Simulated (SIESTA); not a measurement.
MgO2:

```
CELL_PARAMETERS angstrom
4.82861 0.00000 0.00000
0.00000 4.82861 0.00000
0.00000 0.00000 4.82861
ATOMIC_POSITIONS crystal
Mg 0.00000 0.00000 0.00000
Mg 0.50000 0.00000 0.50000
Mg 0.50000 0.50000 0.00000
Mg 0.00000 0.50000 0.50000
O 0.58942 0.91058 0.08942
O 0.91058 0.08942 0.58942
O 0.08942 0.58942 0.91058
O 0.41058 0.41058 0.41058
O 0.58942 0.58942 0.58942
O 0.91058 0.41058 0.08942
O 0.08942 0.91058 0.41058
O 0.41058 0.08942 0.91058
```

The cell is a database's computed one.

- Program: SIESTA 5.4.2
- Task: relaxation of cell and atoms
- Functional: B86bPBE
- Potentials or basis: PseudoDojo 0.4 standard (PBE files)
- Basis: DZP (energy shift 0.002 Ry)
- Grid cutoff: 800 Ry
- Energy shift: 0.002 Ry
- k mesh: 6 × 6 × 6
- Occupations: fermi-dirac, width 0.05 eV
- Spin: no spin polarisation

At the start: pressure 9.6 GPa; volume 9.38 Å³/atom.

Question: How do energy, volume and symmetry change on relaxing?

Answer: Over 8 steps the energy falls by 17.8 meV/atom and the volume is 10.02 Å³/atom (+6.7 %); space group Pa-3 (No. 205, to 0.05 Å).

The path:
```csv
step,energy change (eV),largest force (eV/Å),pressure (GPa),volume (Å³)
1,0.0000,0.2519,9.60,112.58
2,-0.1465,0.4118,3.73,116.35
3,-0.0199,1.1892,-4.10,122.56
4,-0.1549,0.6020,1.90,117.66
5,-0.1906,0.3721,-1.19,122.03
6,-0.2135,0.0274,-0.20,120.32
7,-0.1536,0.5938,4.30,117.18
8,-0.2137,0.0012,-0.01,120.18
```

Final structure:
```
CELL_PARAMETERS angstrom
4.93489 0.00000 0.00000
0.00000 4.93489 0.00000
0.00000 0.00000 4.93489
ATOMIC_POSITIONS crystal
Mg 0.00000 0.00000 0.00000
Mg 0.50000 0.00000 0.50000
Mg 0.50000 0.50000 0.00000
Mg 0.00000 0.50000 0.50000
O 0.58895 0.91105 0.08895
O 0.91105 0.08895 0.58895
O 0.08895 0.58895 0.91105
O 0.41105 0.41105 0.41105
O 0.58895 0.58895 0.58895
O 0.91105 0.41105 0.08895
O 0.08895 0.91105 0.41105
O 0.41105 0.08895 0.91105
```

Caveat: semicore shells carry a single zeta, which can move pressures by several GPa and volumes by a few percent; the potentials were made for another functional, which shifts forces and pressure; the basis of atomic orbitals isn't converged, which shifts pressures, moduli and gaps.

The B86bPBE cell relaxation behind this (12 atoms in its input) took 17 min of wall time on one thread of Arm Neoverse V1. The command was `siesta MgO2.fdf > MgO2.out 2>&1`. The host was shared with other jobs, which can slow a run.
